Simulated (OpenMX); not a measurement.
Crystal: SnS.

```xyz
2
Lattice="0.0000 2.9000 2.9000 2.9000 0.0000 2.9000 2.9000 2.9000 0.0000" Properties=species:S:1:pos:R:3 pbc="T T T"
Sn    2.9075    2.9199    2.9292
S     0.0324   -0.0128    0.0236
```

The cell isn't the ideal one: atoms moved at random, drawn with an rms of 0.05 Å.

Base run:

| Item | Value |
| --- | --- |
| Program | OpenMX 3.8.5 |
| Functional | PBE |
| Potentials or basis | OpenMX 2013 PBE set, Sn7.0-s3p2d2, S7.0-s2p2d1f1, grid cutoff 260 Ry |
| k mesh | 5 × 5 × 5 |
| Occupations | fermi-dirac, width 0.05 eV |
| Spin | no spin polarisation |

Its results: band gap on the k mesh 1.21 eV, direct; pressure 2.1 GPa; largest force 0.022 eV/Å.

Q: The run is repeated on the same cell with these changes: k mesh from 5 × 5 × 5 to 3 × 3 × 3. What comes out?

A: Band gap on the k mesh 2.13 eV, direct; pressure 0.4 GPa; largest force 0.015 eV/Å.

Caveats: some runs use coarse meshes; the real-space grid is coarse for these elements, which adds noise of up to some 20 meV/atom to energies and shifts forces, pressures and volumes; spin-orbit coupling is left out, which moves the levels of the heavy elements; an odd mesh through Γ misses points on the zone boundary, where band edges often lie; the basis of atomic orbitals isn't converged, which shifts pressures, moduli and gaps.

Timing: of two timed runs behind this (PBE single point; inputs of 2 atoms), the shorter took 34 s of wall time and the longer 36 s, on one thread of Arm Neoverse V2. Launch command: `openmx SnS.dat -nt 1 > SnS.std`. The hosts were shared with other jobs, which can slow a run.
